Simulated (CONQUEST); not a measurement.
## BAs under changes of volume

One of the cells (13.626 Å³/atom); the others are scaled copies at fixed shape and fractional positions:

```
CELL_PARAMETERS angstrom
3.37785 0.00000 0.00000
0.00000 3.37785 0.00000
0.00000 0.00000 4.77700
ATOMIC_POSITIONS crystal
As 0.00000 0.50000 0.25000
As 0.50000 0.00000 0.75000
B 0.00000 0.00000 0.00000
B 0.50000 0.50000 0.50000
```

* Program: CONQUEST 1.3
* Functional: LDA
* Potentials or basis: PseudoDojo NC LDA, DZP, grid of 32 × 32 × 48 points
* k mesh: 8 × 8 × 6
* Occupations: fermi-dirac, width 0.05 eV
* Spin: no spin polarisation

| volume (Å³/atom) | energy over the lowest point (meV/atom) | pressure (GPa) | gap on the mesh (eV) |
| --- | --- | --- | --- |
| 12.809 | 17.68 | 8.7 | 1.11 |
| 13.081 | 6.06 | 4.8 | 1.13 |
| 13.354 | 0.50 | 1.8 | 1.15 |
| 13.626 | 0.00 | -1.2 | 1.16 |
| 13.899 | 4.08 | -3.6 | 1.18 |
| 14.171 | 12.10 | -6.1 | 1.20 |
| 14.444 | ? | ? | ? |

Task: What does the run at 14.444 Å³/atom give?

Result: Energy over the lowest point 24.47 meV/atom; pressure -8.4 GPa; gap on the mesh 1.22 eV.

Worked out: A Birch-Murnaghan fit of order 3 (a polynomial in V^(-2/3)) to the other rows has its minimum at 13.51 Å³/atom with B0 = V·E''(V) = 139 GPa and B' = 5.8. It gives 23.54 meV/atom at 14.444 Å³/atom, against the run's 24.47, and -dE/dV = -7.6 GPa, against -8.4. A straight line through the other rows of the gap, of slope 0.862 eV per unit of ln V, extrapolates to 1.21 eV, against the run's 1.22.

Energies are extrapolated to zero smearing.

Caveats: the basis of atomic orbitals isn't converged, which shifts pressures, moduli and gaps; the run breaks the cell's symmetry a little (some runs).

A mesh can miss the band edges. Spin-orbit coupling on As is left out.

Time and hardware: 7 timed runs behind this (LDA equation of state) needed 63 to 74 s of wall time each (median 72 s), on one thread of Intel Xeon Platinum 8488C (Sapphire Rapids). Launch command: `Conquest`. The hosts were shared with other jobs, which can slow a run.
